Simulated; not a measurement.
# YCuO2: reading a single point

```yaml
crystal:
  lattice:
    - [3.49372, 0.00000, 0.00000]
    - [-1.74686, 3.02565, 0.00000]
    - [0.00000, 0.00000, 11.25806]
  atoms:
    - { symbol: Y, position: [0.00000, 0.00000, 0.00000] }
    - { symbol: Y, position: [0.00000, 0.00000, 0.50000] }
    - { symbol: O, position: [0.33330, 0.66670, 0.09050] }
    - { symbol: O, position: [0.66660, 0.33330, 0.59050] }
    - { symbol: O, position: [0.33330, 0.66670, 0.40950] }
    - { symbol: O, position: [0.66670, 0.33340, 0.90950] }
    - { symbol: Cu, position: [0.33330, 0.66670, 0.25000] }
    - { symbol: Cu, position: [0.66660, 0.33330, 0.75000] }
```

Level: PBE, no spin polarisation; 420 eV; 8×8×3 Γ-centred mesh; fermi-dirac occupations (width 0.1162 eV); the program, fixed geometry.

Question: What do density and ELF say about some of the short contacts?

Answer: O–Cu at 1.80 Å: least valence density 0.93 e/Å³ and ELF 0.26 there. Y–O at 2.26 Å: least valence density 0.44 e/Å³ and ELF 0.17 there. These are pseudo-fields; inside the PAW spheres they differ from the all-electron ones.

Question: Is there a gap, and of what kind?

Answer: The gap is 2.73 eV, indirect (the least direct gap found is 2.81 eV). A semilocal functional usually gives too small a gap.

Question: Where is the largest force?

Answer: The largest is on O3 (and as large on other atoms): 0.15 eV/Å, components (0.00, 0.00, -0.15). It makes 180° with the line to a nearest neighbour, Cu7 at 1.80 Å, pointing away from it.

Question: What is the formation energy?

Answer: -2.37 eV an atom against the elements' usual phases (free molecules for gases, crystals otherwise, with no correction for O₂ or N₂), so it is bound against them; other compounds may still compete. Relaxing would lower it.

Origin: a database entry at a rescaled volume.

The run behind this (8 atoms in its input) took 60 s of wall time on one thread (processor not recorded). The program was a development build.
